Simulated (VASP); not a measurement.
RbCl, 2 atoms in the cell. It takes space group Pm-3m (No. 221, cubic). Conventional cell: a = 3.936 Å, b = 3.936 Å, c = 3.936 Å, α = 90.00°, β = 90.00°, γ = 90.00°. Around Rb (site symmetry m-3m) lie 8 Cl at 3.41 Å. Cl (site symmetry m-3m) has 8 Rb at 3.41 Å as nearest neighbours. Measurements of this composition are mostly on another form, of space group No. 225.

| Quantity | Value |
| --- | --- |
| Program | VASP 6.6.1 |
| Task | band structure |
| Functional | revPBE |
| Potentials or basis | VASP PAW PBE potentials, release 64 (Rb_sv, Cl) |
| Cutoff | 520 eV |
| k mesh | 7 × 7 × 7 |
| Occupations | fermi-dirac, width 0.05 eV |
| Spin | no spin polarisation |
| Further INCAR settings | ALGO = Fast; EDIFF = 1e-06; NBANDS = 15 |

Potentials or basis: VASP PAW PBE potentials, release 64 (Rb_sv, Cl).

The run is started by

```sh
$ cat potpaw_PBE.64/Rb_sv/POTCAR potpaw_PBE.64/Cl/POTCAR > POTCAR
$ cp INCAR.step1 INCAR
$ cp KPOINTS.step1 KPOINTS
$ mpirun -np 1 vasp_std > vasp.out
$ cp INCAR.step2 INCAR
$ cp KPOINTS.step2 KPOINTS
$ mpirun -np 1 vasp_std > vasp.out
```

Hardware: 1 thread of Intel(R) Xeon(R) 6975P-C (Granite Rapids), with other jobs on the host.

Task: How long does it take, and how much memory?

Result: Run time: 39 s on 1 thread of Intel(R) Xeon(R) 6975P-C (Granite Rapids), with other jobs on the host, peak memory 0.22 GiB. Counts: scf iterations 9, k points 120.
